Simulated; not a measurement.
## Te2Au, one cell by several methods

```xyz
3
Lattice="3.5945 -2.2035 0.0000 3.5945 2.2035 0.0000 -0.0035 0.0000 5.0690" Properties=species:S:1:pos:R:3 pbc="T T T"
Te    4.9464    0.0000    3.6101
Te    2.2391    0.0000    1.4589
Au    0.0000    0.0000    0.0000
```

Atoms are numbered in the order listed.

The cell comes from COD entry 9011278, which wasn't checked; take it as a given geometry.

No spin–orbit coupling, which matters for the heavy atoms here.

Levels of theory: DFT, PBE, PAW with the program's default frozen-core files, scalar-relativistic; DFT, PBE, all-electron PAW with datasets made for the crystal, scalar-relativistic; DFT, PBE, all-electron LAPW, scalar-relativistic.

For PAW: a Γ-centred 9×9×7 k mesh, Fermi–Dirac smearing of 0.03 eV, cutoff 420 eV, no spin polarisation. The crystal-made all-electron datasets (AE datasets) take a cutoff of 240 eV at this cell. LAPW targets a basis error of 0.5 meV/atom. The runs share mesh, smearing and spin set-up. Plane-wave (PAW) pressures include the program's estimate of the Pulay term.

Stress and pressure are positive in compression.

Levels count from the Fermi level.

```tsv
quantity	PAW	AE datasets	LAPW
pressure (GPa)	1.55	1.56	1.56
stress xx (GPa)	3.58	3.58	3.58
stress yy (GPa)	-0.71	-0.70	-0.70
stress zz (GPa)	1.79	1.80	1.80
stress xz (GPa)	1.83	1.82	1.82
force on Te1, z (eV/Å)	-0.227	-0.226	-0.226
highest filled level at D2 (eV)	-3.404	-3.405	-3.405
lowest empty level at D2 (eV)	1.811	1.812	1.812
highest filled level at C (eV)	-0.896	-0.897	-0.897
lowest empty level at C (eV)	1.710	1.708	1.708
highest filled level at M2 (eV)	-0.275	-0.275	-0.275
lowest empty level at M2 (eV)	4.494	4.494	4.494
```

PAW's pressure differs from the LAPW value by about 0.01 GPa or less. Datasets made for the crystal and LAPW share parts of one code, so their agreement isn't an independent check.

Timing: 3 timed runs behind this (inputs of 3 atoms) needed 46 s to 4.1 min of wall time each, on one thread (processor not recorded). The program was a development build.
